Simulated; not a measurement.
# What DFT gives for NaAgC2N2

```
CELL_PARAMETERS angstrom
0.00000 3.67984 0.00000
3.25929 -1.83992 0.00000
0.61545 0.00000 -17.19398
ATOMIC_POSITIONS crystal
Na 0.96110 0.00000 0.25000
Na 0.03890 0.00000 0.75000
C 0.80080 0.38620 0.89110
C 0.41460 0.61380 0.60890
C 0.19920 0.61380 0.10890
C 0.58540 0.38620 0.39110
Ag 0.50000 0.50000 0.50000
Ag 0.00000 0.50000 0.00000
N 0.69300 0.32160 0.82820
N 0.37140 0.67840 0.67180
N 0.30700 0.67840 0.17180
N 0.62860 0.32160 0.32820
```

The numbers come from plane-wave PAW DFT: r2SCAN, no spin polarisation, 500 eV, 8×8×2 Γ-centred k points, fermi-dirac occupations (width 0.1 eV). Nothing was relaxed.

**Electronic structure.** The gap is 2.99 eV, indirect (the least direct gap found is 3.11 eV). A semilocal functional usually gives too small a gap.
**Formation energy.** 0.00 eV an atom against the elements' usual phases (free molecules for gases, crystals otherwise, with no correction for O₂ or N₂), too near zero to call. Relaxing would lower it.
**Forces.** The largest is on N9 (and as large on other atoms): 2.24 eV/Å, components (-0.47, -0.53, 2.13). It makes 179° with the line to a nearest neighbour, C3 at 1.14 Å, pointing away from it.
**Stress.** The pressure is 3.5 GPa (compression positive), so with the atoms held at these fractions the cell would first expand; the forces are large, so a full relaxation may end otherwise. The principal stresses -0.4, 0.2, 10.8 GPa differ, so its shape would change too.

Origin: a database entry at a rescaled volume. 

Run time: the run behind this (12 atoms in its input) needed 7 min (wall time) on one thread (processor not recorded). The program was a development build.
